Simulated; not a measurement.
# Li3AlH6 with yttrium replacing Al, one structure, two calculations

Cell: a supercell of Li3AlH6 (space group R-3) built from a structure deposited in the COD, with the ions relaxed around the defect (PBE).

Space group R-3:H (No. 148); a = 8.0712, c = 19.0260 Å, γ = 120.00°.

```
site  Wyckoff  site symmetry       x       y       z
 Li1      18f              1  0.3835  0.2894  0.2192
 Li2      18f              1  0.7309  0.9568  0.3980
   Y       3a            -3.  0.0000  0.0000  0.0000
Al14       3b            -3.  0.0000  0.0000  0.5000
Al15       6c             3.  0.0000  0.0000  0.7473
 H17      18f              1  0.0147  0.8210  0.3018
 H18      18f              1  0.6875  0.1651  0.1300
 H29      18f              1  0.9726  0.1724  0.9234
 H30      18f              1  0.9940  0.1690  0.4452
```

One atom of each set is listed; the run and its k-mesh use a cell of 40 atoms with edges of 7.87, 7.87, 7.87 Å.

First run. Method: Kohn–Sham DFT, PBE, plane waves and PAW, scalar-relativistic, 420 eV cutoff, Γ-centred 3×3×3 k-points, Fermi–Dirac smearing 0.01 eV.

| site | V_zz (10²¹ V/m²) | η |
| --- | --- | --- |
| Li1 | 0.088 | 0.68 |
| Li2 | -0.11 | 0.69 |
| Y | -11.48 | 0.00 |
| Al14 | -0.31 | 0.00 |
| Al15 | 0.83 | 0.00 |
| H17 | 0.57 | 0.19 |
| H18 | 0.70 | 0.06 |
| H29 | 0.37 | 0.21 |
| H30 | 0.61 | 0.36 |

Second run. The same atoms and settings, except that the functional is r2SCAN and the cutoff is 500 eV.

Task: Given the first result, estimate the second.

Result: 

```
site    V_zz     η  change of V_zz
 Li1   0.096  0.67           +0.01
 Li2   -0.11  0.71            0.00
   Y  -11.41  0.00           +0.07
Al14   -0.35  0.00           -0.04
Al15    0.88  0.00           +0.05
 H17    0.56  0.19           -0.01
 H18    0.70  0.06            0.00
 H29    0.37  0.21            0.00
 H30    0.61  0.36            0.00
```

The largest change of V_zz is on Y, from -11.48 to -11.41. In per cent, |V_zz| changes by -1 on Y, +5 on Al, 0 on H (all sites that start above 0.5).

The defect repeats with the cell of 40 atoms, so it feels its images: sites between two images don't show the values beside a lone defect, and zeros or small values of η there can come from the images' arrangement. Al, H and Li carry a gradient in the pure host already, so the values there aren't the defect's effect alone. The relaxation keeps the site symmetry -3 of the start, so the impurity can't leave its site; a start off the site could end lower. Without spin–orbit coupling (the program notes it for Y) the gradients can shift by some per cent, and by up to a factor of two, as the program warns.
For the first run: With these PAW files V_zz is typically within 2 to 3 % of all-electron values, but misses above 10 % occur on Li.
For the second run: With these PAW files V_zz is typically within 2 to 3 % of all-electron values, but misses above 10 % occur on Al, Li.

Time and hardware: of two timed runs behind this (inputs of 40 atoms), the shorter took 33 s of wall time and the longer 42 s, on one thread of Intel Xeon 6975P-C (Granite Rapids). Launch command: `dft run input.yaml --threads 1 --pin off --max-ram 2560MiB --backend cpu --events-out ev --progress --plain --runs-dir out`. The machines were shared, so the times are rough. The program was a development build.
